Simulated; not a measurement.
Crystal: MnS.

```
Mn S
1.0
     0.00000    2.47346    2.47346
     2.47346    0.00000    2.47346
     2.47346    2.47346    0.00000
Mn S
1 1
Direct
  0.00000 0.00000 0.00000
  0.75000 0.75000 0.75000
```

The cell is a database's computed one.

* Program: an electronic-structure code
* Task: relaxation of cell and atoms
* Functional: PBEsol
* Potentials or basis: built-in PAW
* Cutoff: 420 eV (not typed: the program's choice for these potentials)
* k mesh: 9 × 9 × 9
* Occupations: fermi-dirac, width 0.05 eV
* Spin: collinear spin, ferromagnetic start
* Starting moments: [4.0, 0.0] μB
* Hubbard terms: Mn d U = 5 eV

At the start: volume 15.13 Å³/atom.

Question: How do energy, volume and symmetry change on relaxing?

Answer: It ends after 11 steps and the volume is 23.00 Å³/atom (+52.0 %); space group F-43m (No. 216, to 0.05 Å); moment 5.00 μB per cell.

Step by step:
| step | energy change (eV) | largest force (eV/Å) | volume (Å³) |
| --- | --- | --- | --- |
| 1 | 0.0000 | 0.0000 | 30.27 |
| 2 | -1.2408 | 0.0000 | 34.91 |
| 3 | -1.8760 | 0.0000 | 40.01 |
| 4 | -2.0218 | 0.0000 | 43.64 |
| 5 | -2.0295 | 0.0000 | 44.87 |
| 6 | -2.0295 | 0.0000 | 44.78 |
| 7 | -2.0736 | 0.0000 | 44.78 |
| 8 | -2.0798 | 0.0000 | 45.71 |
| 9 | -2.0801 | 0.0000 | 45.99 |
| 10 | -2.0803 | 0.0000 | 45.99 |
| 11 | -2.0803 | 0.0000 | 45.99 |

Final structure:
```
CELL_PARAMETERS angstrom
0.00000 2.84375 2.84375
2.84375 0.00000 2.84375
2.84375 2.84375 0.00000
ATOMIC_POSITIONS crystal
Mn 0.00000 0.00000 0.00000
S 0.75000 0.75000 0.75000
```

Caveat: the magnetic or orbital state may not be the lowest; the electronic state changed during the relaxation; the volume moved by over 15 %; the plane-wave basis is chosen anew once the cell has moved, so the energies of steps on either side of that aren't comparable; a cell with one magnetic atom can't hold antiferromagnetic order, which such compounds often take; the PAW data sets come from PBE, with cores solved anew for the run's functional, which leaves a small shift of forces and pressure.

Timing: the PBEsol+U cell relaxation behind this (2 atoms in its input) took 32 s (wall time) on 2 threads of Arm Neoverse V1, with a peak memory of 0.39 GiB. Command: `dft run input.yaml --threads 2 --pin off --max-ram 5632MiB --backend cpu --events-out ev --progress --plain --runs-dir out`. The host was shared, and the program was a development build.
